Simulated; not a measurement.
**CH₃Cl on several surfaces: where does it stick?**

Plane-wave DFT, PBE+D3(BJ), scalar-relativistic PAW potentials, cutoff 420 eV, no spin-orbit coupling; no spin polarisation. One CH₃Cl on the relaxed slab of each surface, relaxed from 2 to 3 starts; the lowest end is kept. E_ads counts from the clean slab and the free molecule, negative is bound, no zero-point or thermal terms.

| surface | area per molecule (Å²) | slab thickness (Å) |
| --- | --- | --- |
| WS₂ (R3m)(001), top plane S | 35 | 3.1 |
| Ta (Im-3m)(100), top plane Ta | 43 | 4.9 |
| Ir (Fm-3m)(111), top plane Ir | 26 | 4.4 |

Question: Order the surfaces by binding, and say what becomes of the molecule.

Answer:
```tsv
surface	E_ads (eV)	ends as	lowest atom over the slab (Å)
Ta (Im-3m)(100), top plane Ta	-0.95	one piece	1.97
Ir (Fm-3m)(111), top plane Ir	-0.57	one piece	2.66
WS₂ (R3m)(001), top plane S	-0.32	one piece	2.76
```

Question: What does that mean for selective growth or etching at 400 K?

Answer: Where it stays in one piece the residence time is τ = 10⁻¹³ s × exp(−E_ads/k_BT): Ta (Im-3m)(100), top plane Ta 10^-1 s, Ir (Fm-3m)(111), top plane Ir 10^-6 s, WS₂ (R3m)(001), top plane S 10^-9 s. The spread of 0.63 eV between the strongest and the weakest surface is 18 k_BT, which favours Ta (Im-3m)(100), top plane Ta. Selectivity in a process also hangs on barriers, coverage, defects and the groups that really cover the surface; few starts were tried, so lower ends can exist.

Spin-orbit coupling, left out, matters for the members with heavy elements. Slabs are thin, meshes coarse (errors of a tenth or two of an eV), and their faces ideal or simply closed, not reconstructed as in a reactor.

Cost: about 240 core-minutes for the runs cited, on Arm Neoverse V1, Intel Xeon Platinum 8259CL (Skylake/Cascade Lake) (shared hosts).